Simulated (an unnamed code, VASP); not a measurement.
Two plane-wave programs on CuAu3

```
Cu Au
1.0
     3.95035    0.00000    0.00000
     0.00000    3.83095    0.00000
     0.00000    0.00000    3.83095
Cu Au
1 3
Direct
  0.00000 0.00000 0.00000
  0.00000 0.50000 0.50000
  0.53553 0.00000 0.50000
  0.46447 0.50000 0.00000
```

Alike in both runs: task single point; functional PBE; k mesh 10 × 10 × 10; occupations gaussian, width 0.1 eV; no spin polarisation.

|  | VASP | unnamed code |
| --- | --- | --- |
| version | VASP 6.6.1 | unnamed code |
| potentials or method | VASP PAW PBE potentials, release 64 (Cu, Au) | scalar-relativistic, plane waves, PAW |
| plane-wave cutoff (eV) | 520 | 420 |
| valence electrons in the cell | 44 | 76 |

```csv
,VASP,unnamed code,unnamed code less VASP
gap on the k mesh at the Fermi level (eV),none,none,-
pressure (GPa),28.6,29.2,+0.57
largest component of the traceless stress (GPa),1.11,1.10,-0.006
rms of the force components (eV/Å),0.495,0.497,+0.0011
```

Atom by atom the forces differ by 0.001 eV/Å (rms over components). A gap of «none» marks a metal or a gap that the smearing closes. The two sets of potentials don't hold the same shells in valence.

Caveats: so large a pressure means that the cell lies far from this level's equilibrium, or that cutoff or potentials fall short (VASP); forces of over 1 eV/Å show positions far from the minimum, so gaps and moduli don't describe the material at rest. The runs have no spin-orbit coupling, so splittings on Au are missing.

Run times:

|  | VASP | unnamed code |
| --- | --- | --- |
| wall time | not given | 27 s |
| run on | 1 core | 1 thread |
| processor | Intel Xeon 6975P-C (Granite Rapids) | not recorded |
| launch command | `mpirun -np 1 vasp_std > vasp.out` | `dft run input.yaml --threads 1 --pin off --max-ram 1331MiB --backend cpu --events-out ev --progress --plain --runs-dir out` |

Each time is that of a single run on a shared host, so it is rough. A run may also have computed things that aren't shown. The unnamed code was a development build. These times show the scale of the cost.
